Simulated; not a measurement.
# GaSb (F-43m): a series of runs, part 2 of 3

Earlier steps stand in the parts before.

### 3 Relaxation of cell and atoms, PBEsol+D4

Input file input.yaml:

```yaml
crystal:
  lattice:
    - [0.0, 3.059, 3.059]
    - [3.059, 0.0, 3.059]
    - [3.059, 3.059, 0.0]
  atoms:
    - { symbol: Sb, position: [0.75, 0.75, 0.75] }
    - { symbol: Ga, position: [0.0, 0.0, 0.0] }
hamiltonian:
  xc: pbesol
  pseudopotentials: { kind: paw }
  dispersion: d4
kpoints:
  mp_grid: { grid: [8, 8, 8] }
scf:
  occupations: { method: fermi_dirac, width: 0.05 }
output:
  forces: true
  stress: true
  eigenvalues: true
relax:
  f_tol: 0.01
  max_steps: 40
  cell: { stress_tol: 0.05 }
```

Potentials or basis: built-in PAW.

Run with:

```console
dft run input.yaml --threads 2 --pin off --max-ram 5632MiB --backend cpu --events-out ev --progress --plain --runs-dir out
```

The program printed:

```text
Warning: RAYON_NUM_THREADS=2 ignored (pool sized by the plan → 2); use --threads N
Engine: dft, x86_64-unknown-linux-gnu
Pseudopotentials: kind: paw
Pseudopotential: Sb, paw, valence charge 15, recommended cutoff 420 eV (normal), Sb.paw
Pseudopotential: Ga, paw, valence charge 13, recommended cutoff 420 eV (normal), Ga.paw
Functional definition: PBEsol
  exchange = pbesol_x
  correlation = pbesol_c
Crystal: 2 atoms, lattice volume = 57.249 Å³
Basis set: ecut = 420 eV, 1139 PW (Γ), exchange–correlation on 60×60×60 points (8 copies of the dense FFT grid, shifted against one another)
Bands: 18, of which v1, the nominal top of the filled ones, is band 14 counted from 1 (13 counted from 0)
Symmetry: 24 space group operations
Space group: F-43m (ITA 216), of the structure as read, at distance tolerance 3.9e-5 Å
k-points: 29 of 512 (time reversal used)
Non-local potential: Sb, projectors of the file, l = 0: 2, l = 1: 2, l = 2: 2, l = 3: 2
Non-local potential: Ga, projectors of the file, l = 0: 2, l = 1: 2, l = 2: 3, l = 3: 1
PAW form: soft (Blöchl's): semilocal exchange-correlation on the pseudo side does not see the compensation charge
PAW frozen core: Sb, regenerated for the run's functional, and the local potential with it (the file was generated under x = pbe(κ = 0.804, μ = 0.2195149727645171), c = pbe(β = 0.06672455060314922))
PAW frozen core: Ga, regenerated for the run's functional, and the local potential with it (the file was generated under x = pbe(κ = 0.804, μ = 0.2195149727645171), c = pbe(β = 0.06672455060314922))
PAW one-centre angular grid: Sb, 590 points (default); XC on 64 Gauss nodes
PAW one-centre angular grid: Ga, 590 points (default); XC on 64 Gauss nodes
Initial density: superposition of atomic densities (neutral atoms: chi_scale 0, normalization atom), corrected by the library's trained network
Initial wavefunctions: pseudopotential atomic-orbital guess
Functional: x = pbesol(κ = 0.804, μ = 0.12345679012345678), c = pbesol(β = 0.046)
SCF iter   1: F=—  HF=-10152.021229 eV  |F-HF|=—  |Δ(HF+E_count)|=         —  Δρ=2.51e-3  dr2=4.78e-3  ethr=1.77e-3  ⟨swp⟩=6.1  Hψ=2634  notcnv=0
preconditioner: auto → none  [insulator: Δε(μ)=0.338 eV  Ē_g=14.505 eV  σ=0.050 eV  W_gap=0.74  n_scr=14 (ndim 8)  ℏωp=20.8 eV  f_vac=0.091  D(μ)=0.06/eV (n_scr^D=0)  ε∞_Penn≈3.1]
SCF iter   2: F=—  HF=-10152.018325 eV  |F-HF|=—  |Δ(HF+E_count)|=   2.90e-3  Δρ=1.13e-3  dr2=5.56e-4  ethr=1.71e-5  ⟨swp⟩=2.0  Hψ=1009  notcnv=0
SCF iter   3: F=—  HF=-10152.018482 eV  |F-HF|=—  |Δ(HF+E_count)|=   1.57e-4  Δρ=2.86e-4  dr2=4.13e-5  ethr=1.99e-6  ⟨swp⟩=2.1  Hψ=910  notcnv=0
SCF iter   4: F=—  HF=-10152.018487 eV  |F-HF|=—  |Δ(HF+E_count)|=   5.47e-6  Δρ=1.76e-4  dr2=1.19e-5  ethr=1.48e-7  ⟨swp⟩=2.0  Hψ=785  notcnv=0
SCF iter   5: F=—  HF=-10152.018485 eV  |F-HF|=—  |Δ(HF+E_count)|=   2.06e-6  Δρ=3.60e-5  dr2=6.90e-7  ethr=4.25e-8  ⟨swp⟩=2.0  Hψ=784  notcnv=0
SCF iter   6: F=-10152.018485 eV  HF=-10152.018485 eV  |F-HF|=5.68e-9  |Δ(HF+E_count)|=   3.25e-7  Δρ=6.85e-6  dr2=2.59e-8  ethr=3.57e-10  ⟨swp⟩=6.6  Hψ=2543  notcnv=0
SCF 1 converged in 6 iterations: F = -10152.018485 eV  dr2 = 2.59e-8
relax step   1: F+E_penalty+E_count = -10152.01848527 eV  Δ(F+E_penalty+E_count) = +0.000e0 eV  max|allowed force component| = 1.295e-16 eV/Å  Δτ_max = 0.0000 Å  P = -1.434 GPa  Ω = 57.249 Å³  (6 SCF iters, dr2 threshold 1.00e-7 eV, accepted)
Crystal: 2 atoms, lattice volume = 55.157 Å³
Basis set: ecut = 420 eV, 1067 PW (Γ), exchange–correlation on 60×60×60 points (8 copies of the dense FFT grid, shifted against one another)
Initial density: handed on by an earlier stage of this run
Initial wavefunctions: those handed on with the density
iter 1 solved again at ethr=3.70e-6 eV; its pass at ethr=3.10e-3 eV (dr2=1.03e-3 eV) is discarded
[... 17 lines left out ...]
Initial wavefunctions: pseudopotential atomic-orbital guess (no wavefunctions were taken with the density)
iter 1 solved again at ethr=6.05e-7 eV; its pass at ethr=3.10e-3 eV (dr2=1.69e-4 eV) is discarded
SCF iter   1: F=—  HF=-10152.025862 eV  |F-HF|=—  |Δ(HF+E_count)|=         —  Δρ=2.63e-5  dr2=8.71e-8  ethr=6.05e-7  ⟨swp⟩=3.0  Hψ=3937  notcnv=0
eigensolver tolerance schedule: the retry pair's looser diagonalisation over-reported the residual by 1942.00 of it (diagonalisation noise at 0.61 of the residual, at the tolerance the schedule requests for it); recorded, not acted on — ethr = c·dr2/N_el stays at c = 1.0e-1
preconditioner: auto → none  [insulator: Δε(μ)=0.176 eV  Ē_g=14.648 eV  σ=0.050 eV  W_gap=0.67  n_scr=14 (ndim 8)  ℏωp=21.1 eV  f_vac=0.071  D(μ)=0.03/eV (n_scr^D=0)  ε∞_Penn≈3.1]
SCF iter   2: F=—  HF=-10152.025861 eV  |F-HF|=—  |Δ(HF+E_count)|=   5.52e-7  Δρ=2.15e-5  dr2=9.57e-8  ethr=3.11e-10  ⟨swp⟩=2.5  Hψ=985  notcnv=0
SCF iter   3: F=—  HF=-10152.025861 eV  |F-HF|=—  |Δ(HF+E_count)|=   3.13e-8  Δρ=5.35e-6  dr2=6.91e-9  ethr=3.11e-10  ⟨swp⟩=2.0  Hψ=782  notcnv=0
SCF iter   4: F=—  HF=-10152.025861 eV  |F-HF|=—  |Δ(HF+E_count)|=   1.81e-9  Δρ=8.37e-7  dr2=3.96e-10  ethr=2.47e-11  ⟨swp⟩=2.0  Hψ=784  notcnv=0
SCF iter   5: F=—  HF=-10152.025861 eV  |F-HF|=—  |Δ(HF+E_count)|=  2.55e-11  Δρ=3.45e-7  dr2=2.71e-11  ethr=1.41e-12  ⟨swp⟩=2.2  Hψ=878  notcnv=0
SCF iter   6: F=-10152.025861 eV  HF=-10152.025861 eV  |F-HF|=7.28e-12  |Δ(HF+E_count)|=  3.64e-11  Δρ=5.37e-8  dr2=1.50e-12  ethr=1.00e-12  ⟨swp⟩=6.0  Hψ=2229  notcnv=0
SCF 4 converged in 6 iterations: F = -10152.025861 eV  dr2 = 1.50e-12
relax step   4: F+E_penalty+E_count = -10152.02586136 eV  Δ(F+E_penalty+E_count) = +3.301e-4 eV  max|allowed force component| = 5.551e-17 eV/Å  Δτ_max = 0.0000 Å  P = -0.029 GPa  Ω = 55.679 Å³  stress off target by 2.95e-2 GPa  SCF on the basis re-selected at this cell (its energy is not comparable with the rows above)  (6 SCF iters)
basis re-selected at this cell: Δ(F+E_penalty+E_count) = +3.301e-4 eV, ΔP = +0.002 GPa vs the last step (what re-selecting the basis moved, of the pressure what is left beyond the Pulay correction that the steps carried, after the strain that the cell walked since its last selection, with what the two solves' SCF thresholds leave and, on support functions, any second-order correction that the steps lacked; it is no measure of the basis error at this ecutwfc). This SCF's stress stands 2.95e-2 GPa from its target on what of the cell is left free (relax.cell.stress_tol is 5.00e-2 GPa) and its largest allowed force component is 5.55e-17 eV/Å (relax.f_tol is 1.00e-2 eV/Å): within both
SCF converged after 6 iterations
Free energy (F): -10152.025861 eV
Harris-Foulkes:  -10152.025861 eV  (|F-HF|=7.28e-12)
Internal energy: -10152.025546 eV  (E = F + TS)
E sigma→0 (E₀):  -10152.025704 eV
Entropy (-TS):   -0.000315 eV (-0.158 meV/atom)
Fermi energy:    8.051522 eV
--- Per-component energies (eV) ---
  E_band       = -255.991220
  E_kinetic    = 324.298122
  E_local      = -3879.455407  (includes V_loc(G=0)·N_el)
  E_nonlocal   = 790.305806
  E_hartree    = 1785.135176
  E_xc         = -206.173671
  E_vxc        = -154.980881  (∫ρ·V_xc dr)
  E_paw        = -6449.685846  (= ΣΔE_a)
  E_vpaw       = -906.429042  (= ΣTr[D̂ρ^β])
  E_aug_tail   = -0.000108  (compensation charges beyond the density's cutoff)
  E_ewald      = -2517.140575
  E_disp       = -0.503877  (pairwise vdW)
  E_core_change = 1.194835  (= ΣΔE_core)
  E_smearing   = -0.000315  (= −TS)
  E_closure    = 0.000000  (closes the sum)
  Σ components = -10152.025861   (vs F -10152.025861, Δ=0.00e0)
--- Forces (eV/Å), atoms counted from 1 ---
  atom   1  Sb     0.00000000     0.00000000    -0.00000000
  atom   2  Ga    -0.00000000     0.00000000     0.00000000
  max |Σ_I F_I| component: 3.82e-17 eV/Å
--- Stress (GPa, compression-positive) ---
       -0.029454      -0.000000       0.000000
       -0.000000      -0.029454       0.000000
        0.000000       0.000000      -0.029454
  P = ⅓ Tr σ = -0.0295 GPa (-0.295 kbar)
--- Band table (eV; the first three rows and the last of 29) ---
  k-point 0: bands = ["-20.8156", "-20.8156", "-20.8156", "-20.7928", "-20.7928", "-7.1228", "-7.1228", "-7.1228", "-7.0686", "-7.0686", "-3.7692", "7.9318", "7.9318", "7.9318", "8.1079", "10.6928", "10.6928", "10.6928"]
  k-point 1: bands = ["-20.8155", "-20.8151", "-20.8151", "-20.7928", "-20.7928", "-7.1277", "-7.1207", "-7.1207", "-7.0689", "-7.0689", "-3.6033", "5.9222", "7.6658", "7.6658", "9.0284", "11.0534", "11.0534", "11.3732"]
  k-point 2: bands = ["-20.8153", "-20.8140", "-20.8140", "-20.7924", "-20.7924", "-7.1394", "-7.1159", "-7.1159", "-7.0693", "-7.0693", "-3.1298", "3.8380", "7.1997", "7.1997", "8.7585", "11.5789", "11.5789", "13.1937"]
  k-point 28: bands = ["-20.8149", "-20.8131", "-20.8088", "-20.7934", "-20.7906", "-7.1680", "-7.1021", "-7.0972", "-7.0753", "-7.0697", "-1.1574", "1.1365", "4.4318", "4.6565", "11.6974", "12.1953", "12.3693", "12.6349"]
--- Relaxed structure (3 steps of the walk, 3 accepted, 1 SCFs on fresh bases) ---
  F+E_penalty+E_count = -10152.02586136 eV   max|allowed force component| = 5.551e-17 eV/Å   (the final SCF, on the basis selected at the relaxed cell)
  cell:  # Å, volume = 55.6792 Å³
    - [3.0572232197373542e-33, 3.0307797338480733, 3.0307797338480733]
    - [3.0307797338480733, 1.0598373828422827e-32, 3.0307797338480733]
    - [3.0307797338480733, 3.0307797338480733, 8.356410133948766e-33]
  atoms:
    - { symbol: Sb, position: [0.7499999999999999, 0.7499999999999999, 0.7499999999999999] }
    - { symbol: Ga, position: [1.6474392572125747e-33, -1.962236567507971e-33, -1.7313852066246807e-33] }
```

Wall time 11 s (2 threads of Intel Xeon at 2.70GHz, shared host); peak memory 0.4 GiB.

What came out:

* Free energy: -10152.0259 eV
* Relaxed volume: 27.84 Å³/atom
* Relaxed cell: a = 4.286 Å, b = 4.286 Å, c = 4.286 Å, α = 60.00°, β = 60.00°, γ = 60.00°
* Space group after relaxing (to 0.05 Å): F-43m (No. 216)
* Energy gained by relaxing: 3.7 meV/atom
* Ionic steps: 4
* Pressure after relaxing: 0.0 GPa
* Band gap on the k mesh: 0.18 eV, direct

The path:
| step | energy change (eV) | largest force (eV/Å) | volume (Å³) |
| --- | --- | --- | --- |
| 1 | 0.0000 | 0.0000 | 57.25 |
| 2 | -0.0071 | 0.0000 | 55.16 |
| 3 | -0.0077 | 0.0000 | 55.68 |
| 4 | -0.0074 | 0.0000 | 55.68 |

Final structure:
```
Sb Ga
1.0
     0.00000    3.03078    3.03078
     3.03078    0.00000    3.03078
     3.03078    3.03078    0.00000
Sb Ga
1 1
Cartesian
  4.5462 4.5462 4.5462
  0.0000 0.0000 0.0000
```

Levels at points of the mesh, in eV from the valence-band top:
| k point | band 12 | band 13 | band 14 | band 15 | band 16 | band 17 |
| --- | --- | --- | --- | --- | --- | --- |
| (0.00, 0.00, 0.00) | 0.00 | 0.00 | 0.00 | 0.18 | 2.76 | 2.76 |
| (0.00, 0.00, -0.50) | -6.52 | -1.20 | -1.20 | 0.41 | 3.73 | 3.73 |
| (0.00, -0.50, -0.50) | -6.94 | -2.68 | -2.68 | 0.82 | 1.11 | 8.88 |

Caveat: the plane-wave basis is chosen anew once the cell has moved, so the energies of steps on either side of that aren't comparable; spin-orbit coupling is left out, which moves the levels of the heavy elements; the PAW data sets come from PBE, with cores solved anew for the run's functional, which leaves a small shift of forces and pressure. A k mesh can miss the band edges.

(Continued in part 3 of 3.)
